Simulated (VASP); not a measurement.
Crystal: BiO.

```xyz
2
Lattice="1.9999 1.1546 3.1223 -1.9999 1.1546 3.1223 0.0000 -2.3093 3.1223" Properties=species:S:1:pos:R:3 pbc="T T T"
Bi    0.0000    0.0000    0.0681
O     0.0000    0.0000    2.5078
```

The cell comes from a database or a generator and needn't be the stable form of this composition.

Base run:

```yaml
Program: VASP 6.6.1
Functional: PBE
Potentials_or_basis: VASP PAW PBE potentials, release 64 (Bi_d, O)
Cutoff: 520 eV
k_mesh: 6 × 6 × 6
Occupations: gaussian, width 0.1 eV
Spin: no spin polarisation
```

Its results: band gap on the k mesh none (metal or under the smearing width); pressure 0.5 GPa; largest force 0.054 eV/Å.

Task: The run is repeated on the same cell with these changes: functional from PBE to r2SCAN; further incar settings from ALGO = Fast; EDIFF = 1e-07; NBANDS = 18 to ALGO = Normal; EDIFF = 1e-06; NBANDS = 18. What comes out?

Result: Band gap on the k mesh none (metal or under the smearing width); pressure -1.6 GPa; largest force 0.023 eV/Å.

Caveats: spin-orbit coupling is left out, which moves the levels of the heavy elements; an odd number of electrons without spin polarisation forces a metal; a magnetic or distorted state may lie lower; the PAW data sets were made with another functional, which shifts forces and pressure a little (some runs).

Not every run made on this cell is shown here.

Wall-clock times with 2 atoms in the input: PBE single point, 42 s; r2SCAN single point, 1.8 min. They ran on one MPI rank of Intel Xeon Platinum 8259CL (Skylake/Cascade Lake). Launch command: `mpirun -np 1 vasp_std > vasp.out`. The times give a sense of scale, and aren't a controlled comparison. The hosts were shared with other jobs, which can slow a run.
